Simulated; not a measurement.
**NbN (P6_3/mmc): one cell, many starting occupations (series 2)**

Task: map the metastable states of NbN (P6_3/mmc) by varying the start. Cell and atoms stay fixed.

Computed with an electronic-structure code (DFT r²SCAN+U (U_eff = 3 eV on Nb d), plane waves, PAW, unless a step's input says otherwise).

### Step 1. Starting point

Symmetry: P6_3/mmc, No. 194, hexagonal system. The conventional cell has a = 2.967 Å, b = 2.967 Å, c = 5.538 Å, α = 90.00°, β = 90.00°, γ = 120.00°. Nb (site symmetry -6m2) is surrounded by 6 N at 2.20 Å. Around N (site symmetry -3m) lie 6 Nb at 2.20 Å.

Coordinates:

```xyz
4
Lattice="2.9670 0.0000 0.0000 -1.4835 2.5695 0.0000 0.0000 0.0000 5.5380" Properties=species:S:1:pos:R:3 pbc="T T T"
Nb    0.0000    1.7130    1.3845
Nb    1.4835    0.8565    4.1535
N     0.0000    0.0000    0.0000
N     0.0000    0.0000    2.7690
```

Magnetic order typed: ferromagnetic.

The runs: random orbitals: single harmonics, second filling; random orbitals: fully mixed, first filling; random orbitals: single harmonics, first filling; random orbitals: fully mixed, one electron fewer; random orbitals: drawn by pairs, second filling.

An earlier series on this cell reached its lowest free state from «random orbitals: fully mixed, first filling», perhaps among other starts (it ended without moments).

### Step 2. Random orbitals: single harmonics, second filling

input.yaml

```yaml
crystal:
  lattice:
    - [2.9670017, 0.0, 0.0]
    - [-1.48350085, 2.56949885, 0.0]
    - [0.0, 0.0, 5.53800106]
  atoms:
    - { symbol: Nb, position: [0.3333333333, 0.6666666667, 0.25], spin: 0.3 }
    - { symbol: Nb, position: [0.6666666667, 0.3333333333, 0.75], spin: 0.3 }
    - { symbol: "N", position: [0.0, 0.0, 0.0] }
    - { symbol: "N", position: [0.0, 0.0, 0.5] }
basis:
  ecutwfc: 500
  ecutrho_ratio: 4
kpoints:
  mp_grid: { grid: [7, 7, 4] }
hamiltonian:
  xc: r2scan
  hubbard:
    sites:
      - { site: 0, l: d, u_eff: 3.0, starting_ns: [{ spin: up, occupation_matrix: s0up }, { spin: down, occupation_matrix: s0down }] }
      - { site: 1, l: d, u_eff: 3.0, starting_ns: [{ spin: up, occupation_matrix: s1up }, { spin: down, occupation_matrix: s1down }] }
    occupation_matrices:
      s0up:
        matrix:
          - [0.02, 0.0, 0.0, 0.0, 0.0]
          - [0.0, 0.02, 0.0, 0.0, 0.0]
          - [0.0, 0.0, 0.97, 0.0, 0.0]
          - [0.0, 0.0, 0.0, 0.02, 0.0]
          - [0.0, 0.0, 0.0, 0.0, 0.02]
      s0down:
        matrix:
          - [0.02, 0.0, 0.0, 0.0, 0.0]
          - [0.0, 0.02, 0.0, 0.0, 0.0]
          - [0.0, 0.0, 0.02, 0.0, 0.0]
          - [0.0, 0.0, 0.0, 0.97, 0.0]
          - [0.0, 0.0, 0.0, 0.0, 0.02]
      s1up:
        matrix:
          - [0.02, 0.0, 0.0, 0.0, 0.0]
          - [0.0, 0.97, 0.0, 0.0, 0.0]
          - [0.0, 0.0, 0.02, 0.0, 0.0]
          - [0.0, 0.0, 0.0, 0.02, 0.0]
          - [0.0, 0.0, 0.0, 0.0, 0.02]
      s1down:
        matrix:
          - [0.02, 0.0, 0.0, 0.0, 0.0]
          - [0.0, 0.97, 0.0, 0.0, 0.0]
          - [0.0, 0.0, 0.02, 0.0, 0.0]
          - [0.0, 0.0, 0.0, 0.02, 0.0]
          - [0.0, 0.0, 0.0, 0.0, 0.02]
    ns_hold: { iters: 12 }
scf:
  occupations: { method: gaussian, width: 0.05 }
  lower_state_search: "off"
  max_iter: 150
output:
  forces: true
  stress: true
  eigenvalues: true
  populations: true
  hubbard: { sites: [{ site: 0, l: d }, { site: 1, l: d }] }
magnetization:
  spin_polarized: true
```

The typed matrices put 0.97 on the chosen orbitals and 0.02 on the others, and are held for 12 cycles.

On the command line:

```console
$ dft run input.yaml --threads 4 --pin off --max-ram 6144MiB --backend cpu --events-out ev --progress --plain --runs-dir out
```

The log of the run, shortened:

```text
Warning: crystal.symmetry: narrowed to the stabiliser of the occupation matrices — unitary ops 24 → 4; lowered by the specified shells (site 0, l: d), (site 1, l: d); largest admitted image defect 4.4e-16, smallest excluded 7.1e-1 — at a splitting's scale: the group the occupation [...]
Warning: RAYON_NUM_THREADS=4 ignored (pool sized by the plan → 4); use --threads N
Nb: projections on atomic orbitals take those of the free atom [Ar 3d10] 4s2 4p6 4d4 5s1, of charge +0.00 (hamiltonian.pseudopotentials.projection_atoms); the dataset's partial waves leave at most 4.9e-6 of an orbital's norm unspanned inside its sphere
N: projections on atomic orbitals take those of the free atom [He] 2s2 2p3, of charge +0.00 (hamiltonian.pseudopotentials.projection_atoms); the dataset's partial waves leave at most 9.3e-9 of an orbital's norm unspanned inside its sphere
[...]
Pseudopotentials: kind: paw
Pseudopotential: Nb, paw, valence charge 13, recommended cutoff 500 eV (meta_gga), Nb.paw
Pseudopotential: N, paw, valence charge 5, recommended cutoff 500 eV (meta_gga), N.paw
Functional definition: r2SCAN
[...]
Crystal: 4 atoms, lattice volume = 42.220 Å³
Basis set: ecut = 500 eV, 1101 PW (Γ), exchange–correlation on 96×96×180 points (64 copies of the dense FFT grid, shifted against one another)
Bands: 23, of which v1, the nominal top of the filled ones, is band 18 counted from 1 (17 counted from 0)
Symmetry: 4 space group operations
k-points: 48 of 196 (time reversal used)
[...]
Starting moments: Σ|m| = 0.6 μB on 2 of 4 sites
[...]
SCF iter   1: F=—  HF=-9891.388012 eV  |F-HF|=—  |Δ(HF+E_count)|=         —  Δρ=6.69e-2 (↑6.69e-2 ↓6.08e-2)  dr2=8.36e0  dr2_τ=2.69e-1  dr2_m=9.87e-2  M=-0.039 μB ∫|m|=0.370 μB  β_m=0.30  ethr=3.10e-3  ⟨swp⟩=5.9  Hψ=10205  notcnv=0
[...]
WARN: the starting moments were not kept: the SCF closed with an absolute magnetisation of 6.9e-4 μB, where they sum to 0.6 μB in size (2 sites). That is at most 0.1 of that sum. Measured as dr2_m measures the in/out step, that magnetisation stands 6.1e-8 eV from none, at or under the [...]
WARN: hamiltonian.hubbard: on 4 of 4 specified blocks the occupation matrix of this SCF's result fails the test of the specified filling. At site 0 ↑ (sites count from 0 in the list of atoms of the cell that this SCF solves) the least filled combination of the orbitals specified full has [...]
  atom   2  Nb     0.00000000     0.00002355     0.00000000
  atom   3  N      0.00000000    -0.00000565     0.00000276
  atom   4  N     -0.00000000    -0.00000565    -0.00000276
[...]
--- Stress (GPa, compression-positive) ---
        4.578041       0.000000       0.000000
        0.000000       4.578644       0.000000
        0.000000       0.000000       8.159489
  P = ⅓ Tr σ = 5.7721 GPa (57.721 kbar)
--- Band table (eV; the first three rows and the last of 96) ---
[... band rows left out ...]
[...]
Occupation matrices written to <dir>
--- Löwdin populations: 4 sites ---
  site symbol       q [e]    m [muB]
     0     Nb     12.2434    -0.0003
     1     Nb     12.2434    -0.0003
     2      N      5.6824     0.0001
     3      N      5.6824     0.0001
  spilling = 0.004119 (of n_electrons = 36.000000)
--- Occupation matrices: 2 shells (run DFT+U table (all-electron-ortho-atomic); ε = 3.10e-3) ---
  Nb0 d_4D: site group D3h (-6m2)
  Nb0 d_4D up     Tr n = 1.9333  λ = 0.272 0.272 0.435 0.435 0.520  [2× xz 0.50 E''(1.00) | 2× x2-y2 0.50 E'(1.00) | z2 1.00 A1'(1.00)]
  Nb0 d_4D dn     Tr n = 1.9336  λ = 0.272 0.272 0.435 0.435 0.520  [2× xz 0.50 E''(1.00) | 2× x2-y2 0.50 E'(1.00) | z2 1.00 A1'(1.00)]
  specified occupation → Nb0 d_4D up: matrix, ‖Δ‖_F = 1.0698, Tr Δ = -0.8833, displaced = 1.1397, d_λ = 0.8210; orbital distance = 1.4142
  specified occupation → Nb0 d_4D dn: matrix, ‖Δ‖_F = 0.9138, Tr Δ = -0.8836, displaced = 0.9768, d_λ = 0.8212; orbital distance = 1.4142
  Nb1 d_4D: site group D3h (-6m2)
  Nb1 d_4D up     Tr n = 1.9333  λ = 0.272 0.272 0.435 0.435 0.520  [2× xz 0.50 E''(1.00) | 2× x2-y2 0.50 E'(1.00) | z2 1.00 A1'(1.00)]
  Nb1 d_4D dn     Tr n = 1.9336  λ = 0.272 0.272 0.435 0.435 0.520  [2× xz 0.50 E''(1.00) | 2× x2-y2 0.50 E'(1.00) | z2 1.00 A1'(1.00)]
  specified occupation → Nb1 d_4D up: matrix, ‖Δ‖_F = 1.0698, Tr Δ = -0.8833, displaced = 1.1397, d_λ = 0.8210; orbital distance = 1.4142
  specified occupation → Nb1 d_4D dn: matrix, ‖Δ‖_F = 1.0699, Tr Δ = -0.8836, displaced = 1.1398, d_λ = 0.8212; orbital distance = 1.4142
  Tr n, λ and their labels are of the run-group-symmetrised matrices; stabiliser: 48 of 48 elements of G0×{1,Θ} (closed), max defect 3.1e-4 at τ = 6.6e-4
```

It took 19 s on 4 threads of Intel Xeon Platinum 8488C (Sapphire Rapids), shared host; peak memory 0.67 GiB.

End state: no gap, pressure 5.8 GPa, no moment over 0.05 μB in any sphere, largest force component 0.00 eV/Å, 4 symmetry operations imposed. The program reports that the typed filling wasn't kept.

The shells' filling, with natural orbitals sorted by occupation:

```csv
shell,channel,electrons,over 0.8,0.2 to 0.8,under 0.2
Nb 4d (atom 1),up,1.93,0,5,0
Nb 4d (atom 1),down,1.93,0,5,0
```

### Step 3. Random orbitals: fully mixed, first filling

input.yaml

```yaml
crystal:
  lattice:
    - [2.9670017, 0.0, 0.0]
    - [-1.48350085, 2.56949885, 0.0]
    - [0.0, 0.0, 5.53800106]
  atoms:
    - { symbol: Nb, position: [0.3333333333, 0.6666666667, 0.25], spin: 2.0 }
    - { symbol: Nb, position: [0.6666666667, 0.3333333333, 0.75], spin: 2.0 }
    - { symbol: "N", position: [0.0, 0.0, 0.0] }
    - { symbol: "N", position: [0.0, 0.0, 0.5] }
basis:
  ecutwfc: 500
  ecutrho_ratio: 4
kpoints:
  mp_grid: { grid: [7, 7, 4] }
hamiltonian:
  xc: r2scan
  hubbard:
    sites:
      - { site: 0, l: d, u_eff: 3.0, starting_ns: [{ spin: up, occupation_matrix: s0up }, { spin: down, occupation_matrix: s0down }] }
      - { site: 1, l: d, u_eff: 3.0, starting_ns: [{ spin: up, occupation_matrix: s1up }, { spin: down, occupation_matrix: s1down }] }
    occupation_matrices:
      s0up:
        matrix:
          - [0.20577, 0.25212, -0.20254, -0.00818, 0.19318]
          - [0.25212, 0.4835, 0.00346, -0.08941, 0.39233]
          - [-0.20254, 0.00346, 0.87933, -0.17072, 0.08796]
          - [-0.00818, -0.08941, -0.17072, 0.0709, -0.09251]
          - [0.19318, 0.39233, 0.08796, -0.09251, 0.3605]
      s0down:
        matrix:
          - [0.02, 0.0, 0.0, 0.0, 0.0]
          - [0.0, 0.02, 0.0, 0.0, 0.0]
          - [0.0, 0.0, 0.02, 0.0, 0.0]
          - [0.0, 0.0, 0.0, 0.02, 0.0]
          - [0.0, 0.0, 0.0, 0.0, 0.02]
      s1up:
        matrix:
          - [0.20577, 0.25212, -0.20254, -0.00818, 0.19318]
          - [0.25212, 0.4835, 0.00346, -0.08941, 0.39233]
          - [-0.20254, 0.00346, 0.87933, -0.17072, 0.08796]
          - [-0.00818, -0.08941, -0.17072, 0.0709, -0.09251]
          - [0.19318, 0.39233, 0.08796, -0.09251, 0.3605]
      s1down:
        matrix:
          - [0.02, 0.0, 0.0, 0.0, 0.0]
          - [0.0, 0.02, 0.0, 0.0, 0.0]
          - [0.0, 0.0, 0.02, 0.0, 0.0]
          - [0.0, 0.0, 0.0, 0.02, 0.0]
          - [0.0, 0.0, 0.0, 0.0, 0.02]
    ns_hold: until_converged
scf:
  occupations: { method: gaussian, width: 0.05 }
  lower_state_search: "off"
  max_iter: 150
output:
  forces: true
  stress: true
  eigenvalues: true
  populations: true
  hubbard: { sites: [{ site: 0, l: d }, { site: 1, l: d }] }
magnetization:
  spin_polarized: true
```

The typed matrices are held until the SCF converges, then released.

On the command line:

```console
$ dft run input.yaml --threads 4 --pin off --max-ram 6144MiB --backend cpu --events-out ev --progress --plain --runs-dir out
```

The log of the run, shortened:

```text
Warning: crystal.symmetry: narrowed to the stabiliser of the occupation matrices — unitary ops 24 → 2; lowered by the specified shells (site 0, l: d), (site 1, l: d); largest admitted image defect 4.4e-16, smallest excluded 3.6e-1 — at a splitting's scale: the group the occupation [...]
Warning: RAYON_NUM_THREADS=4 ignored (pool sized by the plan → 4); use --threads N
Nb: projections on atomic orbitals take those of the free atom [Ar 3d10] 4s2 4p6 4d4 5s1, of charge +0.00 (hamiltonian.pseudopotentials.projection_atoms); the dataset's partial waves leave at most 4.9e-6 of an orbital's norm unspanned inside its sphere
N: projections on atomic orbitals take those of the free atom [He] 2s2 2p3, of charge +0.00 (hamiltonian.pseudopotentials.projection_atoms); the dataset's partial waves leave at most 9.3e-9 of an orbital's norm unspanned inside its sphere
[...]
[... 4 set-up lines as earlier in the session ...]
[...]
Crystal: 4 atoms, lattice volume = 42.220 Å³
Basis set: ecut = 500 eV, 1101 PW (Γ), exchange–correlation on 96×96×180 points (64 copies of the dense FFT grid, shifted against one another)
[...]
WARN: the starting moments were not kept: the SCF closed with an absolute magnetisation of 7.1e-4 μB, where they sum to 4 μB in size (2 sites). That is at most 0.1 of that sum. Measured as dr2_m measures the in/out step, that magnetisation stands 6.5e-8 eV from none, at or under the [...]
WARN: hamiltonian.hubbard: on 4 of 4 specified blocks the occupation matrix of this SCF's result fails the test of the specified filling. At site 0 ↑ (sites count from 0 in the list of atoms of the cell that this SCF solves) the least filled combination of the orbitals specified full has [...]
     0     Nb     12.2434     0.0003
     1     Nb     12.2434     0.0003
     2      N      5.6824    -0.0001
     3      N      5.6824    -0.0001
  spilling = 0.004119 (of n_electrons = 36.000000)
--- Occupation matrices: 2 shells (run DFT+U table (all-electron-ortho-atomic); ε = 2.40e-3) ---
  Nb0 d_4D: site group D3h (-6m2)
  Nb0 d_4D up     Tr n = 1.9336  λ = 0.272 0.272 0.435 0.435 0.520  [2× xz 0.50 E''(1.00) | 2× x2-y2 0.50 E'(1.00) | z2 1.00 A1'(1.00)]
  Nb0 d_4D dn     Tr n = 1.9333  λ = 0.272 0.272 0.435 0.435 0.520  [2× xz 0.50 E''(1.00) | 2× x2-y2 0.50 E'(1.00) | z2 1.00 A1'(1.00)]
  specified occupation → Nb0 d_4D up: matrix, ‖Δ‖_F = 1.1614, Tr Δ = +0.0664, displaced = 1.2603, d_λ = 0.8879; orbital distance = 1.6422
  specified occupation → Nb0 d_4D dn: matrix, ‖Δ‖_F = 0.8490, Tr Δ = -1.8333, displaced = 0.9167, d_λ = 0.8490; orbital distance = 0.0000
  Nb1 d_4D: site group D3h (-6m2)
  Nb1 d_4D up     Tr n = 1.9336  λ = 0.272 0.272 0.435 0.435 0.520  [2× xz 0.50 E''(1.00) | 2× x2-y2 0.50 E'(1.00) | z2 1.00 A1'(1.00)]
  Nb1 d_4D dn     Tr n = 1.9333  λ = 0.272 0.272 0.435 0.435 0.520  [2× xz 0.50 E''(1.00) | 2× x2-y2 0.50 E'(1.00) | z2 1.00 A1'(1.00)]
  specified occupation → Nb1 d_4D up: matrix, ‖Δ‖_F = 1.1614, Tr Δ = +0.0664, displaced = 1.2603, d_λ = 0.8879; orbital distance = 1.6422
  specified occupation → Nb1 d_4D dn: matrix, ‖Δ‖_F = 0.8490, Tr Δ = -1.8333, displaced = 0.9167, d_λ = 0.8490; orbital distance = 0.0000
  Tr n, λ and their labels are of the run-group-symmetrised matrices; stabiliser: 48 of 48 elements of G0×{1,Θ} (closed), max defect 3.1e-4 at τ = 5.1e-4
```

Wall time 24 s (4 threads of Intel Xeon Platinum 8488C (Sapphire Rapids), shared host); peak memory 0.75 GiB.

Result: no gap, pressure 5.8 GPa, no moment over 0.05 μB in any sphere, largest force component 0.00 eV/Å, 2 symmetry operations imposed. The program reports that the typed filling wasn't kept.

The shells' filling, with natural orbitals sorted by occupation:

```csv
shell,channel,electrons,over 0.8,0.2 to 0.8,under 0.2
Nb 4d (atom 1),up,1.93,0,5,0
Nb 4d (atom 1),down,1.93,0,5,0
```

### Step 4. Random orbitals: single harmonics, first filling

Edit input.yaml of step 3 so:

```diff
@@ -24,7 +24,7 @@
         matrix:
-          - [0.20577, 0.25212, -0.20254, -0.00818, 0.19318]
-          - [0.25212, 0.4835, 0.00346, -0.08941, 0.39233]
-          - [-0.20254, 0.00346, 0.87933, -0.17072, 0.08796]
-          - [-0.00818, -0.08941, -0.17072, 0.0709, -0.09251]
-          - [0.19318, 0.39233, 0.08796, -0.09251, 0.3605]
+          - [0.02, 0.0, 0.0, 0.0, 0.0]
+          - [0.0, 0.02, 0.0, 0.0, 0.0]
+          - [0.0, 0.0, 0.97, 0.0, 0.0]
+          - [0.0, 0.0, 0.0, 0.97, 0.0]
+          - [0.0, 0.0, 0.0, 0.0, 0.02]
       s0down:
@@ -38,7 +38,7 @@
         matrix:
-          - [0.20577, 0.25212, -0.20254, -0.00818, 0.19318]
-          - [0.25212, 0.4835, 0.00346, -0.08941, 0.39233]
-          - [-0.20254, 0.00346, 0.87933, -0.17072, 0.08796]
-          - [-0.00818, -0.08941, -0.17072, 0.0709, -0.09251]
-          - [0.19318, 0.39233, 0.08796, -0.09251, 0.3605]
+          - [0.02, 0.0, 0.0, 0.0, 0.0]
+          - [0.0, 0.02, 0.0, 0.0, 0.0]
+          - [0.0, 0.0, 0.97, 0.0, 0.0]
+          - [0.0, 0.0, 0.0, 0.97, 0.0]
+          - [0.0, 0.0, 0.0, 0.0, 0.02]
       s1down:
@@ -50,3 +50,3 @@
           - [0.0, 0.0, 0.0, 0.0, 0.02]
-    ns_hold: until_converged
+    ns_hold: { iters: 12 }
 scf:
```

The typed matrices put 0.97 on the chosen orbitals and 0.02 on the others, and are held for 12 cycles.

On the command line:

```console
$ dft run input.yaml --threads 4 --pin off --max-ram 6144MiB --backend cpu --events-out ev --progress --plain --runs-dir out
```

The log of the run, shortened:

```text
Warning: crystal.symmetry: narrowed to the stabiliser of the occupation matrices — unitary ops 24 → 8; lowered by the specified shells (site 0, l: d), (site 1, l: d); largest admitted image defect 4.4e-16, smallest excluded 7.1e-1 — at a splitting's scale: the group the occupation [...]
Warning: RAYON_NUM_THREADS=4 ignored (pool sized by the plan → 4); use --threads N
Nb: projections on atomic orbitals take those of the free atom [Ar 3d10] 4s2 4p6 4d4 5s1, of charge +0.00 (hamiltonian.pseudopotentials.projection_atoms); the dataset's partial waves leave at most 4.9e-6 of an orbital's norm unspanned inside its sphere
N: projections on atomic orbitals take those of the free atom [He] 2s2 2p3, of charge +0.00 (hamiltonian.pseudopotentials.projection_atoms); the dataset's partial waves leave at most 9.3e-9 of an orbital's norm unspanned inside its sphere
[...]
[... 4 set-up lines as earlier in the session ...]
[...]
Crystal: 4 atoms, lattice volume = 42.220 Å³
Basis set: ecut = 500 eV, 1101 PW (Γ), exchange–correlation on 96×96×180 points (64 copies of the dense FFT grid, shifted against one another)
[...]
WARN: the starting moments were not kept: the SCF closed with an absolute magnetisation of 1.5e-4 μB, where they sum to 4 μB in size (2 sites). That is at most 0.1 of that sum. Measured as dr2_m measures the in/out step, that magnetisation stands 3.3e-9 eV from none, at or under the [...]
WARN: hamiltonian.hubbard: on 4 of 4 specified blocks the occupation matrix of this SCF's result fails the test of the specified filling. At site 0 ↑ (sites count from 0 in the list of atoms of the cell that this SCF solves) the least filled combination of the orbitals specified full has [...]
     0     Nb     12.2434    -0.0001
     1     Nb     12.2434    -0.0001
     2      N      5.6824     0.0000
     3      N      5.6824     0.0000
  spilling = 0.004119 (of n_electrons = 36.000000)
--- Occupation matrices: 2 shells (run DFT+U table (all-electron-ortho-atomic); ε = 1.15e-3) ---
  Nb0 d_4D: site group D3h (-6m2)
  Nb0 d_4D up     Tr n = 1.9334  λ = 0.272 0.272 0.435 0.435 0.520  [2× xz 0.50 E''(1.00) | 2× x2-y2 0.50 E'(1.00) | z2 1.00 A1'(1.00)]
  Nb0 d_4D dn     Tr n = 1.9335  λ = 0.272 0.272 0.435 0.435 0.520  [2× xz 0.50 E''(1.00) | 2× x2-y2 0.50 E'(1.00) | z2 1.00 A1'(1.00)]
  specified occupation → Nb0 d_4D up: matrix, ‖Δ‖_F = 1.1220, Tr Δ = +0.0666, displaced = 1.1998, d_λ = 0.8879; orbital distance = 1.5811
  specified occupation → Nb0 d_4D dn: matrix, ‖Δ‖_F = 0.8491, Tr Δ = -1.8335, displaced = 0.9167, d_λ = 0.8491; orbital distance = 0.0000
  Nb1 d_4D: site group D3h (-6m2)
  Nb1 d_4D up     Tr n = 1.9334  λ = 0.272 0.272 0.435 0.435 0.520  [2× xz 0.50 E''(1.00) | 2× x2-y2 0.50 E'(1.00) | z2 1.00 A1'(1.00)]
  Nb1 d_4D dn     Tr n = 1.9335  λ = 0.272 0.272 0.435 0.435 0.520  [2× xz 0.50 E''(1.00) | 2× x2-y2 0.50 E'(1.00) | z2 1.00 A1'(1.00)]
  specified occupation → Nb1 d_4D up: matrix, ‖Δ‖_F = 1.1220, Tr Δ = +0.0666, displaced = 1.1998, d_λ = 0.8879; orbital distance = 1.5811
  specified occupation → Nb1 d_4D dn: matrix, ‖Δ‖_F = 0.8491, Tr Δ = -1.8335, displaced = 0.9167, d_λ = 0.8491; orbital distance = 0.0000
  Tr n, λ and their labels are of the run-group-symmetrised matrices; stabiliser: 48 of 48 elements of G0×{1,Θ} (closed), max defect 7.3e-5 at τ = 2.4e-4
```

Wall time 12 s (4 threads of Intel Xeon Platinum 8488C (Sapphire Rapids), shared host); peak memory 0.64 GiB.

Result: no gap, pressure 5.8 GPa, no moment over 0.05 μB in any sphere, largest force component 0.00 eV/Å, 8 symmetry operations imposed. The program reports that the typed filling wasn't kept.

The shells' filling, with natural orbitals sorted by occupation:

| shell | channel | electrons | over 0.8 | 0.2 to 0.8 | under 0.2 |
| --- | --- | --- | --- | --- | --- |
| Nb 4d (atom 1) | up | 1.93 | 0 | 5 | 0 |
| Nb 4d (atom 1) | down | 1.93 | 0 | 5 | 0 |

(Continued in part 2 of 2.)
